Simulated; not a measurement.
**Two states of KCrO2**

```
K O Cr
1.0
     1.51488    0.87462    5.93570
    -3.02976    1.74923   11.87139
     0.00000   -1.74924    5.93570
K O Cr
2 4 2
Direct
  0.00000 0.00000 0.00000
  0.00000 0.50000 0.00000
  0.22410 0.11205 0.22410
  0.22410 0.61205 0.22410
  0.77590 0.38795 0.77590
  0.77590 0.88795 0.77590
  0.50000 0.25000 0.50000
  0.50000 0.75000 0.50000
```

Single point with r2SCAN. Cutoff 500 eV, PAW datasets, 7×4×7 Γ-centred k mesh, fermi-dirac filling (width 0.0319 eV).

State A: Cr7 up, Cr8 up (collinear spin). State B: Cr7 up, Cr8 down (collinear spin).

**Question.** Which state is lower, and how do they differ?

**Answer.** State B is lower by 3.4 meV an atom at zero smearing.

```json
{"state": "A", "free energy (meV/atom)": "3.4", "largest moment in a small sphere (μB)": "2.48", "net moment (μB/cell)": "6.00", "gap on mesh (eV)": "2.25", "pressure (GPa)": "2.2", "largest force (eV/Å)": "0.13"}
{"state": "B", "free energy (meV/atom)": "0.0", "largest moment in a small sphere (μB)": "2.43", "net moment (μB/cell)": "0.00", "gap on mesh (eV)": "2.78", "pressure (GPa)": "1.7", "largest force (eV/Å)": "0.06"}
```

Origin: a database entry at a rescaled volume. Caveats: an odd or shifted mesh can miss the band edges, so this level's true gap may be smaller.

Cost: of two timed runs behind this (inputs of 8 atoms), the shorter took 2.4 min of wall time and the longer 2.5 min, on one thread (processor not recorded). The program was a development build.
